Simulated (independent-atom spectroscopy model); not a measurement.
## Core-loss edges of CaP₂Pd₂

Material: CaP₂Pd₂, density 6.261 g/cm³ (from a DFT-relaxed cell). Simulated for a thin specimen: atoms × partial cross section (first Born approximation, Dirac-Hartree-Slater continuum), single scattering, no white lines or giant resonances. The tabulated P 2p energy lies about 5 eV above that of elemental phosphorus, near the values of phosphates. Listed are K, p, d and f edges from 35 to 3200 eV; where a pair is split by more than 0.35 of the window only the lower edge is given, and overlap of windows is ignored.

Conditions: 80 keV beam, collection semi-angle 50 mrad, window 100 eV.

| edge (eV) | assignment | relative intensity | cross section (b) |
| --- | --- | --- | --- |
| 51 | Pd N2,3 | 100.0 | 173000 |
| 135 | P L2,3 | 68.5 | 119000 |
| 335 | Pd M4,5 | 16.0 | 27800 |
| 346 | Ca L2,3 | 7.2 | 24900 |
| 532 | Pd M2,3 | 2.4 | 4230 |
| 2146 | P K | 0.068 | 117 |
| 3173 | Pd L3 | 0.048 | 82.4 |

Question: How do the shares of the listed intensity compare with the atomic fractions?

Answer: Pd: 61.0 % of the intensity, 40.0 % of the atoms; P: 35.3 % of the intensity, 40.0 % of the atoms; Ca: 3.7 % of the intensity, 20.0 % of the atoms. Partial cross sections fall steeply with edge energy.
